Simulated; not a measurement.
Fe3RhN:

```
CELL_PARAMETERS angstrom
3.83944 0.00000 0.00000
0.00000 3.83944 0.00000
0.00000 0.00000 3.83944
ATOMIC_POSITIONS crystal
Rh 0.00000 0.00000 0.00000
Fe 0.50000 0.00000 0.50000
Fe 0.50000 0.50000 0.00000
Fe 0.00000 0.50000 0.50000
N 0.50000 0.50000 0.50000
```

The cell comes from a database or a generator and needn't be the stable form of this composition.

Base run:

```yaml
Program: an electronic-structure code
Functional: PBE
Potentials_or_basis: built-in PAW
Cutoff: "420 eV (not typed: the program's choice for these potentials)"
k_mesh: 7 × 7 × 7
Occupations: fermi-dirac, width 0.05 eV
Spin: collinear spin, random start
Starting_moments: "[0.11, -2.55, -1.19, -3.3, 0.0] μB"
```

Its results: band gap on the k mesh none (metal or under the smearing width); pressure -0.6 GPa.

Problem. The run is repeated on the same cell with these changes: spin from collinear spin, random start to no spin polarisation. What comes out?

Solution. Band gap on the k mesh none (metal or under the smearing width); pressure -19.3 GPa.

Caveats: the starting moments weren't kept (some runs).

Timing: of two timed runs behind this (PBE single point; inputs of 5 atoms), the shorter took 0.83 s of wall time and the longer 9.5 s, on 2 threads of Intel Xeon 6975P-C (Granite Rapids). The hosts were shared, and the program was a development build.
